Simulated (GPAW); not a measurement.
Set up this calculation in GPAW 26.7.0, as an ASE script.

| Item | Value |
| --- | --- |
| Task | equation of state |
| Functional | revPBE |
| Potentials or basis | the program's PAW data sets (release 1.2.1) made for this functional |
| Cutoff | 600 eV |
| Basis | pw |
| k mesh | 6 × 6 × 6 |
| Occupations | fermi-dirac, width 0.05 eV |
| Spin | no spin polarisation |
| Maxiter | 150 |
| Eos scales | [0.94, 0.96, 0.98, 1.0, 1.02, 1.04, 1.06] |

The structure of HgS lies in HgS.xyz:

```xyz
2
Lattice="0.0000000000 2.9258500000 2.9258500000 2.9258500000 0.0000000000 2.9258500000 2.9258500000 2.9258500000 0.0000000000" Properties=species:S:1:pos:R:3 pbc="T T T"
Hg     0.0000000000      0.0000000000      0.0000000000
S      4.3887750000      4.3887750000      4.3887750000
```

Measurements of this composition are mostly on another form, of space group No. 152.

The input as run:

run.py

```python
from ase.eos import EquationOfState
from ase.io import Trajectory, read
from ase.units import GPa
from gpaw import GPAW, PW

atoms = read('HgS.xyz')

traj = Trajectory('eos.traj', 'w')
volumes, energies = [], []
for x in [0.94, 0.96, 0.98, 1.0, 1.02, 1.04, 1.06]:
    a = atoms.copy()
    a.set_cell(atoms.cell * x**(1 / 3), scale_atoms=True)
    calc = GPAW(mode=PW(600),
                xc='revPBE',
                kpts={'size': (6, 6, 6), 'gamma': True},
                occupations={'name': 'fermi-dirac', 'width': 0.05},
                nbands=18,
                convergence={'density': 1e-05, 'energy': 1e-05},
                maxiter=150,
                txt=f'eos-{x:.2f}.txt')
    a.calc = calc
    energies.append(a.get_potential_energy(force_consistent=True))
    volumes.append(a.get_volume())
    p = -a.get_stress()[:3].mean() / GPa
    calc.write(f'eos-{x:.2f}.gpw')
    traj.write(a)
    print(f'{x:.2f} {volumes[-1]:10.4f} A^3 {energies[-1]:14.6f} eV {p:9.3f} GPa', flush=True)

v0, e0, B = EquationOfState(volumes, energies, eos='birchmurnaghan').fit()
print(f'V0 = {v0:.4f} A^3, E0 = {e0:.6f} eV, B0 = {B / GPa:.2f} GPa')
```

Potentials or basis: the program's PAW data sets (release 1.2.1) made for this functional, pw.

The run is started by

```bash
$ OMP_NUM_THREADS=1 python run.py
```

Results of the run:

```
Equilibrium volume : 27.99 Å³/atom (rough: see the caveat)
Bulk modulus       : 45 GPa (rough)
```

Caveat: the minimum lies near or beyond the end of the volumes run.

Run time: 38 s on 1 thread of Intel(R) Xeon(R) 6975P-C (Granite Rapids), on a shared host, peak memory 0.22 GiB.
